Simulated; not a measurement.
What is wrong with this input? (PtRh)

Someone meant to compute PtRh with PBE, plane waves and PAW and wrote this input.

```yaml
crystal:
  lattice:
    - [1.370260657, 0.7911203592, 4.4762400203]
    - [-1.370260657, 0.7911203592, 4.4762400203]
    - [0.0, -1.5822407183, 4.4762400203]
  atoms:
    - { symbol: Rh, position: [0.5, 0.5, 0.5] }
    - { symbol: Pt, position: [0.0, 0.0, 0.0] }
basis:
  ecutwfc: 420
kpoints:
  mp_grid: { grid: [18, 18, 18] }
hamiltonian:
  xc: pbe
  hubbard: { sites: [{ species: Fe, l: d, u_eff: 4.0 }] }
scf:
  occupations: { method: gaussian, width: 0.1 }
output:
  forces: true
  stress: true
  eigenvalues: true
```

Output, shortened:

```text
Error: inconsistent input (hamiltonian.hubbard.sites[].species, crystal.atoms): hamiltonian.hubbard: Fe is not a species of this cell
```

**Question.** Which fault does the input hold?
A. A smearing that washes the moments out
B. A relaxation cut at too few steps
C. One k-point for a metal
D. An atom listed twice
E. A Hubbard U on a species that isn't in the cell

**Answer.** E. The entry names no atom of the cell. The cure is the entry removed.

Fix:

```diff
 hamiltonian:
-  hubbard: { sites: [{ species: Fe, l: d, u_eff: 4.0 }] }
```

With the mended input the run converges and gives a pressure of 5.27 GPa, no gap.